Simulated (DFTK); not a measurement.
## TaC: single point with PBEsol

TaC:

```
CELL_PARAMETERS angstrom
0.00000 2.22300 2.22300
2.22300 0.00000 2.22300
2.22300 2.22300 0.00000
ATOMIC_POSITIONS crystal
Ta 0.00000 0.00000 0.00000
C 0.50000 0.50000 0.50000
```

```json
{
 "Program": "DFTK 0.8.2",
 "Task": "single point",
 "Functional": "PBEsol",
 "Potentials or basis": "SG15 1.2 (PBE)",
 "Cutoff": "1225 eV",
 "k mesh": "10 × 10 × 10",
 "Occupations": "fermi-dirac, width 0.05 eV",
 "Spin": "no spin polarisation",
 "Valence electrons": "C 4, Ta 27",
 "SCF tolerance on the density": "1e-06"
}
```

```json
{
  "Pressure": "-2.4 GPa",
  "Band gap on the k mesh": "none (metal or under the smearing width)"
}
```

Levels at points of the mesh, in eV from the Fermi level:
```
             k point  band 14  band 15  band 16  band 17  band 18  band 19
  (0.00, 0.00, 0.00)    -1.30    -1.30    -0.40    -0.40    -0.40     0.74
 (-0.50, 0.00, 0.00)    -5.46    -5.46     2.83     2.83     3.80     5.37
(-0.50, -0.50, 0.00)    -4.56    -1.69    -1.69     2.74     4.23     4.23
```

It took 2.5 min on 1 thread of AMD EPYC 7R32 (Zen 2), with other jobs on the host, peak memory 1.7 GiB.

Caveat: the potentials were made for another functional, which shifts forces and pressure. The run has no spin-orbit coupling, so splittings on Ta are missing.
